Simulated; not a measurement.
The system is EuMn2P2.

```xyz
5
Lattice="4.1430 0.0000 0.0000 -2.0715 3.5879 0.0000 0.0000 0.0000 7.0340" Properties=species:S:1:pos:R:3 pbc="T T T"
Eu    0.0000    0.0000    0.0000
Mn    2.0715    1.1960    2.6729
Mn    0.0000    2.3920    4.3611
P     2.0715    1.1960    5.2052
P     0.0000    2.3920    1.8288
```

- Program: an electronic-structure code
- Task: relaxation of cell and atoms
- Functional: PBEsol
- Potentials or basis: built-in PAW
- Cutoff: 420 eV (not typed: the program's choice for these potentials)
- k mesh: 8 × 8 × 4
- Occupations: fermi-dirac, width 0.05 eV
- Spin: collinear spin, ferromagnetic start
- Starting moments: [7.0, 4.0, 4.0, 0.0, 0.0] μB

At the start: volume 20.91 Å³/atom.

**Question.** How do energy, volume and symmetry change on relaxing?

**Answer.** It ends after 8 steps and the volume is 16.35 Å³/atom (-21.8 %); space group P-3m1 (No. 164, to 0.05 Å); moment 10.42 μB per cell.

Step by step:
```tsv
step	energy change (eV)	largest force (eV/Å)	volume (Å³)
1	0.0000	1.0381	104.56
2	-1.0740	1.5103	90.57
3	-1.4361	1.6069	78.96
4	-1.6048	0.6563	80.74
5	-1.6452	0.1292	82.99
6	-1.6537	0.0230	81.72
7	-1.6538	0.0038	81.74
8	-1.6489	0.0035	81.74
```

Final structure:
```
Eu Mn P
1.0
     3.74562    0.00000    0.00000
    -1.87281    3.24380    0.00000
     0.00000    0.00000    6.72715
Eu Mn P
1 2 2
Direct
  0.00000 0.00000 0.00000
  0.66667 0.33333 0.38463
  0.33333 0.66667 0.61537
  0.66667 0.33333 0.71799
  0.33333 0.66667 0.28201
```

Caveat: the electronic state changed during the relaxation; the volume moved by over 15 %; the plane-wave basis is chosen anew once the cell has moved, so the energies of steps on either side of that aren't comparable; without U or exact exchange the f levels are misplaced, which can shift volumes; only a ferromagnetic start was run, and an antiferromagnetic order may lie lower in energy; the PAW data sets come from PBE, with cores solved anew for the run's functional, which leaves a small shift of forces and pressure.

Timing: the PBEsol cell relaxation behind this (5 atoms in its input) took 85 s on 2 threads of Intel Xeon Platinum 8488C (Sapphire Rapids), with a peak memory of 0.75 GiB. Launch command: `dft run input.yaml --threads 2 --pin off --max-ram 5632MiB --backend cpu --events-out ev --progress --plain --runs-dir out`. The host was shared with other jobs. The program was a development build.
